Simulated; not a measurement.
**What a change of settings does to a run on Pa**

The cell is COD entry 1537782, as deposited and not checked against the literature; nothing was relaxed. The listed cell was then made from it by scaling, straining or moving an atom.

First run: DFT, PBE, all-electron LAPW, scalar-relativistic.

```yaml
crystal:
  lattice:
    - [-1.9959240255, 1.9959240255, 1.643344553]
    - [1.9959240255, -1.9959240255, 1.643344553]
    - [1.9959240255, 1.9959240255, -1.643344553]
  atoms:
    - { symbol: Pa, position: [0.0, 0.0, 0.0] }
kpoints:
  mp_grid: { grid: [13, 13, 13] }
scf:
  occupations: { method: fermi_dirac, width: 0.05 }
hamiltonian:
  xc: pbe
  pseudopotentials: { kind: all_electron, lapw: { basis_error: 0.0005 } }
output:
  forces: true
  stress: true
  eigenvalues: true
```

Result: converged; pressure -4.60 GPa; 10 SCF iterations.

Where the f shell is localised, expect the real compound to differ from this run without U.

Spin–orbit coupling is left out, though it moves levels of the heavy atoms by tenths of an eV or more.

The input is then changed:

```diff
@@ -11,5 +11,5 @@
   occupations: { method: fermi_dirac, width: 0.05 }
 hamiltonian:
-  xc: pbe
+  xc: revpbe
   pseudopotentials: { kind: all_electron, lapw: { basis_error: 0.0005 } }
 output:
```

(1) What does the second run give?

Results:

(1) It converged; pressure -3.30 GPa; 10 SCF iterations.

Of two timed runs behind this, the shorter took 22 s of wall time and the longer 24 s, on one thread of Intel Xeon Platinum 8488C (Sapphire Rapids). Launch command: `dft run input.yaml --threads 1 --pin off --max-ram 2048MiB --backend cpu --events-out ev --progress --plain --runs-dir out`. The hosts were shared with other jobs. The program was a development build.
